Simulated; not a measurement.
Input of a run:

File input.yaml:

```yaml
crystal:
  lattice:
    - [1.53, -6.255, 0.0]
    - [1.53, 6.255, 0.0]
    - [0.0, 0.0, 3.87]
  atoms:
    - { symbol: Fe, position: [0.322821, 0.676664, 0.748012], spin: 3.0 }
    - { symbol: Fe, position: [0.680103, 0.328035, 0.24755], spin: 3.0 }
    - { symbol: O, position: [0.928545, 0.076625, 0.742898] }
    - { symbol: O, position: [0.068955, 0.915774, 0.251819] }
    - { symbol: O, position: [0.711861, 0.300139, 0.749513] }
    - { symbol: O, position: [0.281066, 0.68936, 0.250163] }
    - { symbol: H, position: [-0.004261, 0.002099, 0.503226] }
    - { symbol: H, position: [-0.016479, -0.014708, 0.013247] }
kpoints:
  mp_grid: { grid: [9, 9, 7] }
scf:
  occupations: { method: fermi_dirac, width: 0.05 }
hamiltonian:
  xc: pbe
  pseudopotentials: { kind: all_electron, lapw: { basis_error: 0.001 } }
magnetization:
  spin_polarized: true
output:
  forces: true
  stress: true
  eigenvalues: true
  populations: true
```

Potentials or basis: all-electron LAPW, scalar-relativistic.

Run with:

```sh
$ dft run input.yaml --threads 4 --pin off --max-ram 14336MiB --backend cpu --events-out ev --progress --plain --runs-dir out
```

What does it give for the Loewdin charges?

Fe +1.49, +1.51; O -0.77, -0.79, -0.90; H +0.33 e.

What does it give for the pressure?

-5.9 GPa.

Estimate the site moments.

Fe +3.50, -3.55; O +0.12, -0.14, -0.04, +0.04; H +0.00, -0.00 μB.

Predict the net moment.

-0.09 μB per cell.

Stress tensor (GPa, compression positive):
```
  2.48   0.55   0.02
  0.55  -8.75   0.52
  0.02   0.52 -11.43
```

Caveat: semilocal functionals often make such compounds metallic where correlation or magnetic order opens a gap, which also shifts bond lengths; the starting moments weren't kept.

Timing: the PBE single point behind this (8 atoms in its input) took 15 min of wall time on 4 threads of Intel Xeon 6975P-C (Granite Rapids), with a peak memory of 5.5 GiB. The host was shared, and the program was a development build.
